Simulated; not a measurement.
Geometry optimisation: input, command and trajectory.

```yaml
crystal:
  lattice:
    - [4.8271903445, 4.8271903445, -6.4763045098]
    - [-4.8271903445, 4.8271903445, 6.4763045098]
    - [4.8271903445, -4.8271903445, 6.4763045098]
  atoms:
    - { symbol: Mn, position: [0.5, 0.375, 0.375], spin: 4.0 }
    - { symbol: Sn, position: [0.5, 0.6217973274, 0.6217973274] }
    - { symbol: Sn, position: [0.5, 0.875, 0.875] }
    - { symbol: Sn, position: [0.5, 0.1282026726, 0.1282026726] }
    - { symbol: Sn, position: [0.0, 0.875, 0.375] }
    - { symbol: Sn, position: [0.0, 0.125, 0.625] }
    - { symbol: Sn, position: [0.0, 0.375, 0.875] }
    - { symbol: Sn, position: [0.0, 0.625, 0.125] }
    - { symbol: Sn, position: [0.0047281755, 0.0033394223, 0.0033394223] }
    - { symbol: Sn, position: [0.0047281755, 0.2513887532, 0.2513887532] }
    - { symbol: Sn, position: [-0.0047281755, 0.4986112468, 0.4986112468] }
    - { symbol: Sn, position: [-0.0047281755, 0.7466605777, 0.7466605777] }
    - { symbol: Sn, position: [0.5, 0.4963605113, 0.0054204488] }
    - { symbol: Sn, position: [0.5, 0.7445795512, 0.2536394887] }
    - { symbol: Sn, position: [0.5, 0.0054204488, 0.4963605113] }
    - { symbol: Sn, position: [0.5, 0.2536394887, 0.7445795512] }
    - { symbol: O, position: [0.5, 0.5203223106, 0.2296776894] }
    - { symbol: O, position: [0.5, 0.7801735298, 0.4732597539] }
    - { symbol: O, position: [0.5, 0.0313391711, 0.7186608289] }
    - { symbol: O, position: [0.5, 0.2767402461, 0.9698264702] }
    - { symbol: O, position: [-0.0055526836, 0.0248472684, 0.219600048] }
    - { symbol: O, position: [0.0, 0.278625692, 0.471374308] }
    - { symbol: O, position: [0.0055526836, 0.530399952, 0.7251527316] }
    - { symbol: O, position: [0.0, 0.778625692, 0.971374308] }
    - { symbol: O, position: [0.5, 0.2296776894, 0.5203223106] }
    - { symbol: O, position: [0.5, 0.4732597539, 0.7801735298] }
    - { symbol: O, position: [0.5, 0.7186608289, 0.0313391711] }
    - { symbol: O, position: [0.5, 0.9698264702, 0.2767402461] }
    - { symbol: O, position: [0.0055526836, 0.7251527316, 0.530399952] }
    - { symbol: O, position: [0.0, 0.971374308, 0.778625692] }
    - { symbol: O, position: [-0.0055526836, 0.219600048, 0.0248472684] }
    - { symbol: O, position: [0.0, 0.471374308, 0.278625692] }
    - { symbol: O, position: [0.3141059832, 0.1655571335, 0.1655571335] }
    - { symbol: O, position: [0.3141059832, 0.3985488497, 0.3985488497] }
    - { symbol: O, position: [0.3051628817, 0.6516988187, 0.6516988187] }
    - { symbol: O, position: [0.3051628817, 0.903464063, 0.903464063] }
    - { symbol: O, position: [0.8066998455, 0.6513730346, 0.1552223692] }
    - { symbol: O, position: [0.8066998455, 0.9014774763, 0.4053268109] }
    - { symbol: O, position: [0.8066998455, 0.1552223692, 0.6513730346] }
    - { symbol: O, position: [0.8066998455, 0.4053268109, 0.9014774763] }
    - { symbol: O, position: [0.6858940168, 0.3514511503, 0.3514511503] }
    - { symbol: O, position: [0.6858940168, 0.5844428665, 0.5844428665] }
    - { symbol: O, position: [0.6948371183, 0.846535937, 0.846535937] }
    - { symbol: O, position: [0.6948371183, 0.0983011813, 0.0983011813] }
    - { symbol: O, position: [0.1933001545, 0.8485225237, 0.3446731891] }
    - { symbol: O, position: [0.1933001545, 0.0986269654, 0.5947776308] }
    - { symbol: O, position: [0.1933001545, 0.3446731891, 0.8485225237] }
    - { symbol: O, position: [0.1933001545, 0.5947776308, 0.0986269654] }
  host:
    lattice:
      - [4.8271903445, 0.0, 0.0]
      - [0.0, 4.8271903445, 0.0]
      - [0.0, 0.0, 3.2381522549]
    atoms:
      - { symbol: Sn, position: [0.5, 0.5, 0.5] }
      - { symbol: Sn, position: [0.0, 0.0, 0.0] }
      - { symbol: O, position: [0.1934234769, 0.8065765231, 0.5] }
      - { symbol: O, position: [0.8065765231, 0.1934234769, 0.5] }
      - { symbol: O, position: [0.3065765231, 0.3065765231, 0.0] }
      - { symbol: O, position: [0.6934234769, 0.6934234769, 0.0] }
total_charge: -1
basis:
  ecutwfc: 420
  xc_grid: 2
kpoints:
  mp_grid: { grid: [2, 2, 2], shift: [0.5, 0.5, 0.5] }
hamiltonian:
  xc: pbe
scf:
  occupations: { method: gaussian, width: 0.01 }
output:
  forces: true
  stress: false
  eigenvalues: true
  populations: true
  charged_corrections:
    defect_position: [0.5, 0.375, 0.375]
    epsilon: [[14.0248, 0.0, 0.0], [0.0, 14.0248, 0.0], [0.0, 0.0, 10.8937]]
  write_density: true
  write_potential: true
  elf: true
  volumetric_format: npy
magnetization:
  spin_polarized: true
relax:
  adjacent_minimum: "off"
  f_tol: 0.025
  max_steps: 45
```

```bash
dft run input.yaml --threads 4 --pin off --max-ram 6144MiB --backend cpu --events-out ev --progress --plain --runs-dir out
```

Computed with an electronic-structure code, DFT PBE, scalar-relativistic, plane waves, PAW.

The cell holds a point defect: Mn on a Sn site (a), charge −1.

Of 6 frames 4 are shown, positions in Å and forces in eV/Å; the SCF threshold varies from step to step. The mark taken_back stands on steps that the optimiser undid.

```xyz
48
Lattice="4.8272 4.8272 -6.4763 -4.8272 4.8272 6.4763 4.8272 -4.8272 6.4763" Properties=species:S:1:pos:R:3:forces:R:3 pbc="T T T" step=1 free_energy_over_end_meV_per_atom=2.72
Mn    2.4136    2.4136    1.6191    0.0000    0.0000    0.0000
Sn    2.4136    2.4136    4.8157    0.0000    0.0000    0.0867
Sn    2.4136    2.4136    8.0954    0.0000    0.0000    0.0000
Sn    2.4136    2.4136   -1.5776    0.0000    0.0000   -0.0867
Sn   -2.4136    2.4136    8.0954    0.0000    0.0000    0.0000
Sn    2.4136   -2.4136    4.8572    0.0000    0.0000    0.0000
Sn    2.4136   -2.4136    8.0954    0.0000    0.0000    0.0000
Sn   -2.4136    2.4136    4.8572    0.0000    0.0000    0.0000
Sn    0.0228    0.0228    0.0126   -0.0298   -0.0298   -0.0260
Sn    0.0228    0.0228    3.2255   -0.0298   -0.0298    0.0260
Sn   -0.0228   -0.0228    6.4889    0.0298    0.0298   -0.0260
Sn   -0.0228   -0.0228    9.7018    0.0298    0.0298    0.0260
Sn    0.0437    4.7835    0.0115    0.0358   -0.0358    0.2071
Sn    0.0437    4.7835    3.2266    0.0358   -0.0358   -0.2071
Sn    4.7835    0.0437    0.0115   -0.0358    0.0358    0.2071
Sn    4.7835    0.0437    3.2266   -0.0358    0.0358   -0.2071
O     1.0106    3.8166    1.6191   -0.5665    0.5665    0.0000
O     0.9321    3.8951    4.8795    0.0432   -0.0432   -0.0088
O     5.7314   -0.9042    1.6191    0.1226   -0.1226    0.0000
O     5.7593   -0.9321    4.8350    0.0432   -0.0432    0.0088
O     0.9133   -0.9669    1.6191    0.0028    0.0207    0.0000
O     0.9304   -0.9304    4.8572    0.0050   -0.0050    0.0000
O     0.9669   -0.9133    8.0954   -0.0207   -0.0028    0.0000
O     0.9304   -0.9304   11.3335    0.0050   -0.0050    0.0000
O     3.8166    1.0106    1.6191    0.5665   -0.5665    0.0000
O     3.8951    0.9321    4.8795   -0.0432    0.0432   -0.0088
O    -0.9042    5.7314    1.6191   -0.1226    0.1226    0.0000
O    -0.9321    5.7593    4.8350   -0.0432    0.0432    0.0088
O    -0.9133    0.9669    8.0954   -0.0028   -0.0207    0.0000
O    -0.9304    0.9304   11.3335   -0.0050    0.0050    0.0000
O    -0.9669    0.9133    1.6191    0.0207    0.0028    0.0000
O    -0.9304    0.9304    4.8572   -0.0050    0.0050    0.0000
O     1.5162    1.5162    0.1102   -0.0823   -0.0823   -0.1691
O     1.5162    1.5162    3.1280   -0.0823   -0.0823    0.1691
O     1.4731    1.4731    6.4649    0.0208    0.0208   -0.0761
O     1.4731    1.4731    9.7259    0.0208    0.0208    0.0761
O     1.4991    6.2891   -0.0007    0.0071    0.0204   -0.0250
O     1.4991    6.2891    3.2388    0.0071    0.0204    0.0250
O     6.2891    1.4991   -0.0007    0.0204    0.0071   -0.0250
O     6.2891    1.4991    3.2388    0.0204    0.0071    0.0250
O     3.3109    3.3109    0.1102    0.0823    0.0823   -0.1691
O     3.3109    3.3109    3.1280    0.0823    0.0823    0.1691
O     3.3541    3.3541    6.4649   -0.0208   -0.0208   -0.0761
O     3.3541    3.3541   -3.2267   -0.0208   -0.0208    0.0761
O    -1.4991    3.3653    6.4756   -0.0071   -0.0204   -0.0250
O     3.3281   -1.4619    3.2388   -0.0071   -0.0204    0.0250
O     3.3653   -1.4991    6.4756   -0.0204   -0.0071   -0.0250
O    -1.4619    3.3281    3.2388   -0.0204   -0.0071    0.0250
48
Lattice="4.8272 4.8272 -6.4763 -4.8272 4.8272 6.4763 4.8272 -4.8272 6.4763" Properties=species:S:1:pos:R:3:forces:R:3 pbc="T T T" step=3 free_energy_over_end_meV_per_atom=0.25
Mn    2.4136    2.4136    1.6191    0.0000    0.0000    0.0000
Sn    2.4136    2.4136    4.8128    0.0000    0.0000   -0.0190
Sn    2.4136    2.4136    8.0954    0.0000    0.0000    0.0000
Sn    2.4136    2.4136   -1.5746    0.0000    0.0000    0.0190
Sn   -2.4136    2.4136    8.0954    0.0000    0.0000    0.0000
Sn    2.4136   -2.4136    4.8572    0.0000    0.0000    0.0000
Sn    2.4136   -2.4136    8.0954    0.0000    0.0000    0.0000
Sn   -2.4136    2.4136    4.8572    0.0000    0.0000    0.0000
Sn    0.0205    0.0205    0.0101    0.0267    0.0267   -0.0573
Sn    0.0205    0.0205    3.2280    0.0267    0.0267    0.0573
Sn   -0.0205   -0.0205    6.4864   -0.0267   -0.0267   -0.0573
Sn   -0.0205   -0.0205    9.7043   -0.0267   -0.0267    0.0573
Sn    0.0170    4.8102    0.0124    0.0054   -0.0054    0.1543
Sn    0.0170    4.8102    3.2257    0.0054   -0.0054   -0.1543
Sn    4.8102    0.0170    0.0124   -0.0054    0.0054    0.1543
Sn    4.8102    0.0170    3.2257   -0.0054    0.0054   -0.1543
O     0.9306    3.8965    1.6191   -0.1691    0.1691    0.0000
O     0.9338    3.8934    4.8635   -0.0609    0.0609    0.0308
O     5.7720   -0.9448    1.6191    0.0323   -0.0323    0.0000
O     5.7610   -0.9338    4.8510   -0.0609    0.0609   -0.0308
O     0.9164   -0.9594    1.6191    0.0176   -0.0144    0.0000
O     0.9297   -0.9297    4.8572    0.0415   -0.0415    0.0000
O     0.9594   -0.9164    8.0954    0.0144   -0.0176    0.0000
O     0.9297   -0.9297   11.3335    0.0415   -0.0415    0.0000
O     3.8965    0.9306    1.6191    0.1691   -0.1691    0.0000
O     3.8934    0.9338    4.8635    0.0609   -0.0609    0.0308
O    -0.9448    5.7720    1.6191   -0.0323    0.0323    0.0000
O    -0.9338    5.7610    4.8510    0.0609   -0.0609   -0.0308
O    -0.9164    0.9594    8.0954   -0.0176    0.0144    0.0000
O    -0.9297    0.9297   11.3335   -0.0415    0.0415    0.0000
O    -0.9594    0.9164    1.6191   -0.0144    0.0176    0.0000
O    -0.9297    0.9297    4.8572   -0.0415    0.0415    0.0000
O     1.5094    1.5094    0.0951   -0.0547   -0.0547   -0.0882
O     1.5094    1.5094    3.1430   -0.0547   -0.0547    0.0882
O     1.4714    1.4714    6.4548    0.0425    0.0425   -0.0255
O     1.4714    1.4714    9.7360    0.0425    0.0425    0.0255
O     1.4852    6.3087   -0.0033    0.0175    0.0149   -0.0140
O     1.4852    6.3087    3.2415    0.0175    0.0149    0.0140
O     6.3087    1.4852   -0.0033    0.0149    0.0175   -0.0140
O     6.3087    1.4852    3.2415    0.0149    0.0175    0.0140
O     3.3178    3.3178    0.0951    0.0547    0.0547   -0.0882
O     3.3178    3.3178    3.1430    0.0547    0.0547    0.0882
O     3.3557    3.3557    6.4548   -0.0425   -0.0425   -0.0255
O     3.3557    3.3557   -3.2166   -0.0425   -0.0425    0.0255
O    -1.4852    3.3456    6.4730   -0.0175   -0.0149   -0.0140
O     3.3419   -1.4815    3.2415   -0.0175   -0.0149    0.0140
O     3.3456   -1.4852    6.4730   -0.0149   -0.0175   -0.0140
O    -1.4815    3.3419    3.2415   -0.0149   -0.0175    0.0140
48
Lattice="4.8272 4.8272 -6.4763 -4.8272 4.8272 6.4763 4.8272 -4.8272 6.4763" Properties=species:S:1:pos:R:3:forces:R:3 pbc="T T T" step=4 free_energy_over_end_meV_per_atom=1.18 taken_back
Mn    2.4136    2.4136    1.6191    0.0000    0.0000    0.0000
Sn    2.4136    2.4136    4.8066    0.0000    0.0000    0.2029
Sn    2.4136    2.4136    8.0954    0.0000    0.0000    0.0000
Sn    2.4136    2.4136   -1.5684    0.0000    0.0000   -0.2029
Sn   -2.4136    2.4136    8.0954    0.0000    0.0000    0.0000
Sn    2.4136   -2.4136    4.8572    0.0000    0.0000    0.0000
Sn    2.4136   -2.4136    8.0954    0.0000    0.0000    0.0000
Sn   -2.4136    2.4136    4.8572    0.0000    0.0000    0.0000
Sn    0.0213    0.0213    0.0020   -0.1161   -0.1161    0.1286
Sn    0.0213    0.0213    3.2362   -0.1161   -0.1161   -0.1286
Sn   -0.0213   -0.0213    6.4783    0.1161    0.1161    0.1286
Sn   -0.0213   -0.0213    9.7125    0.1161    0.1161   -0.1286
Sn   -0.0015    4.8287    0.0225   -0.1170    0.1170   -0.3649
Sn   -0.0015    4.8287    3.2157   -0.1170    0.1170    0.3649
Sn    4.8287   -0.0015    0.0225    0.1170   -0.1170   -0.3649
Sn    4.8287   -0.0015    3.2157    0.1170   -0.1170    0.3649
O     0.8742    3.9530    1.6191    0.4291   -0.4291    0.0000
O     0.9224    3.9047    4.8593    0.1542   -0.1542   -0.0905
O     5.8019   -0.9747    1.6191   -0.1984    0.1984    0.0000
O     5.7496   -0.9224    4.8551    0.1542   -0.1542    0.0905
O     0.9202   -0.9550    1.6191   -0.0335    0.0559    0.0000
O     0.9355   -0.9355    4.8572   -0.0737    0.0737    0.0000
O     0.9550   -0.9202    8.0954   -0.0559    0.0335    0.0000
O     0.9355   -0.9355   11.3335   -0.0737    0.0737    0.0000
O     3.9530    0.8742    1.6191   -0.4291    0.4291    0.0000
O     3.9047    0.9224    4.8593   -0.1542    0.1542   -0.0905
O    -0.9747    5.8019    1.6191    0.1984   -0.1984    0.0000
O    -0.9224    5.7496    4.8551   -0.1542    0.1542    0.0905
O    -0.9202    0.9550    8.0954    0.0335   -0.0559    0.0000
O    -0.9355    0.9355   11.3335    0.0737   -0.0737    0.0000
O    -0.9550    0.9202    1.6191    0.0559   -0.0335    0.0000
O    -0.9355    0.9355    4.8572    0.0737   -0.0737    0.0000
O     1.5007    1.5007    0.0774    0.1400    0.1400    0.1866
O     1.5007    1.5007    3.1608    0.1400    0.1400   -0.1866
O     1.4739    1.4739    6.4451   -0.0386   -0.0386   -0.0030
O     1.4739    1.4739    9.7456   -0.0386   -0.0386    0.0030
O     1.4781    6.3240   -0.0041   -0.0466   -0.0861    0.0244
O     1.4781    6.3240    3.2422   -0.0466   -0.0861   -0.0244
O     6.3240    1.4781   -0.0041   -0.0861   -0.0466    0.0244
O     6.3240    1.4781    3.2422   -0.0861   -0.0466   -0.0244
O     3.3265    3.3265    0.0774   -0.1400   -0.1400    0.1866
O     3.3265    3.3265    3.1608   -0.1400   -0.1400   -0.1866
O     3.3533    3.3533    6.4451    0.0386    0.0386   -0.0030
O     3.3533    3.3533   -3.2070    0.0386    0.0386    0.0030
O    -1.4781    3.3304    6.4722    0.0466    0.0861    0.0244
O     3.3491   -1.4968    3.2422    0.0466    0.0861   -0.0244
O     3.3304   -1.4781    6.4722    0.0861    0.0466    0.0244
O    -1.4968    3.3491    3.2422    0.0861    0.0466   -0.0244
48
Lattice="4.8272 4.8272 -6.4763 -4.8272 4.8272 6.4763 4.8272 -4.8272 6.4763" Properties=species:S:1:pos:R:3:forces:R:3 pbc="T T T" step=6 free_energy_over_end_meV_per_atom=0.00
Mn    2.4136    2.4136    1.6191    0.0000    0.0000    0.0000
Sn    2.4136    2.4136    4.8114    0.0000    0.0000    0.0058
Sn    2.4136    2.4136    8.0954    0.0000    0.0000    0.0000
Sn    2.4136    2.4136   -1.5732    0.0000    0.0000   -0.0058
Sn   -2.4136    2.4136    8.0954    0.0000    0.0000    0.0000
Sn    2.4136   -2.4136    4.8572    0.0000    0.0000    0.0000
Sn    2.4136   -2.4136    8.0954    0.0000    0.0000    0.0000
Sn   -2.4136    2.4136    4.8572    0.0000    0.0000    0.0000
Sn    0.0200    0.0200    0.0075   -0.0009   -0.0009   -0.0074
Sn    0.0200    0.0200    3.2306   -0.0009   -0.0009    0.0074
Sn   -0.0200   -0.0200    6.4838    0.0009    0.0009   -0.0074
Sn   -0.0200   -0.0200    9.7069    0.0009    0.0009    0.0074
Sn    0.0093    4.8179    0.0160   -0.0025    0.0025   -0.0140
Sn    0.0093    4.8179    3.2222   -0.0025    0.0025    0.0140
Sn    4.8179    0.0093    0.0160    0.0025   -0.0025   -0.0140
Sn    4.8179    0.0093    3.2222    0.0025   -0.0025    0.0140
O     0.9114    3.9158    1.6191   -0.0015    0.0015    0.0000
O     0.9304    3.8968    4.8613   -0.0029    0.0029    0.0014
O     5.7820   -0.9548    1.6191   -0.0119    0.0119    0.0000
O     5.7576   -0.9304    4.8532   -0.0029    0.0029   -0.0014
O     0.9168   -0.9582    1.6191    0.0022   -0.0015    0.0000
O     0.9315   -0.9315    4.8572    0.0060   -0.0060    0.0000
O     0.9582   -0.9168    8.0954    0.0015   -0.0022    0.0000
O     0.9315   -0.9315   11.3335    0.0060   -0.0060    0.0000
O     3.9158    0.9114    1.6191    0.0015   -0.0015    0.0000
O     3.8968    0.9304    4.8613    0.0029   -0.0029    0.0014
O    -0.9548    5.7820    1.6191    0.0119   -0.0119    0.0000
O    -0.9304    5.7576    4.8532    0.0029   -0.0029   -0.0014
O    -0.9168    0.9582    8.0954   -0.0022    0.0015    0.0000
O    -0.9315    0.9315   11.3335   -0.0060    0.0060    0.0000
O    -0.9582    0.9168    1.6191   -0.0015    0.0022    0.0000
O    -0.9315    0.9315    4.8572   -0.0060    0.0060    0.0000
O     1.5062    1.5062    0.0879    0.0021    0.0021    0.0061
O     1.5062    1.5062    3.1503    0.0021    0.0021   -0.0061
O     1.4730    1.4730    6.4509    0.0049    0.0049   -0.0002
O     1.4730    1.4730    9.7399    0.0049    0.0049    0.0002
O     1.4840    6.3125   -0.0037   -0.0036   -0.0056    0.0012
O     1.4840    6.3125    3.2419   -0.0036   -0.0056   -0.0012
O     6.3125    1.4840   -0.0037   -0.0056   -0.0036    0.0012
O     6.3125    1.4840    3.2419   -0.0056   -0.0036   -0.0012
O     3.3210    3.3210    0.0879   -0.0021   -0.0021    0.0061
O     3.3210    3.3210    3.1503   -0.0021   -0.0021   -0.0061
O     3.3542    3.3542    6.4509   -0.0049   -0.0049   -0.0002
O     3.3542    3.3542   -3.2127   -0.0049   -0.0049    0.0002
O    -1.4840    3.3419    6.4726    0.0036    0.0056    0.0012
O     3.3432   -1.4853    3.2419    0.0036    0.0056   -0.0012
O     3.3419   -1.4840    6.4726    0.0056    0.0036    0.0012
O    -1.4853    3.3432    3.2419    0.0056    0.0036   -0.0012
```

Time: 4.4 min on 4 threads of Arm Neoverse V2, with other jobs on the host, peak memory 3.1 GiB.

Only parallel moments were tried here.